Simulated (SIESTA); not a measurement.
The system is LaS.

```
La S
1.0
     0.00000    2.92700    2.92700
     2.92700    0.00000    2.92700
     2.92700    2.92700    0.00000
La S
1 1
Direct
  0.00000 0.00000 0.00000
  0.50000 0.50000 0.50000
```

| Item | Value |
| --- | --- |
| Program | SIESTA 5.4.2 |
| Task | single point |
| Functional | PBE |
| Potentials or basis | PseudoDojo 0.4 standard (PBE files) |
| Basis | DZP (energy shift 0.002 Ry; radii capped at 9.5 bohr) |
| Grid cutoff | 800 Ry |
| Energy shift | 0.002 Ry |
| k mesh | 8 × 8 × 8 |
| Occupations | fermi-dirac, width 0.05 eV |
| Spin | no spin polarisation |

On this cell: pressure 4.6 GPa; largest force zero by symmetry; band gap on the k mesh none (metal or under the smearing width).

The same run follows on a disturbed copy (atoms moved at random, drawn with an rms of 0.05 Å):

```
La S
1.0
     0.00000    2.92700    2.92700
     2.92700    0.00000    2.92700
     2.92700    2.92700    0.00000
La S
1 1
Direct
  0.99622 0.01299 0.99032
  0.51666 0.49436 0.49167
```

Task: What changes?

Result: The energy (extrapolated to zero smearing) moves by +12.1 meV/atom; pressure 4.8 GPa; largest force 0.593 eV/Å; band gap on the k mesh none (metal or under the smearing width).

Forces in eV/Å, atoms in the order of the input:
```
La  -0.367  0.464  0.038
S    0.367 -0.464 -0.038
```

Stress tensor (GPa, compression positive):
```
 4.89  0.10  0.01
 0.10  5.03 -0.01
 0.01 -0.01  4.57
```

Caveats: semicore shells carry a single zeta, which can move pressures by several GPa and volumes by a few percent; the basis of atomic orbitals isn't converged, which shifts pressures, moduli and gaps.

Time and hardware: of two timed runs behind this (PBE single point; inputs of 2 atoms), the shorter needed 49 s of wall time and the longer 51 s, on one thread of Arm Neoverse V2. Launch command: `siesta LaS.fdf > LaS.out 2>&1`. The hosts were shared, so the times are rough.
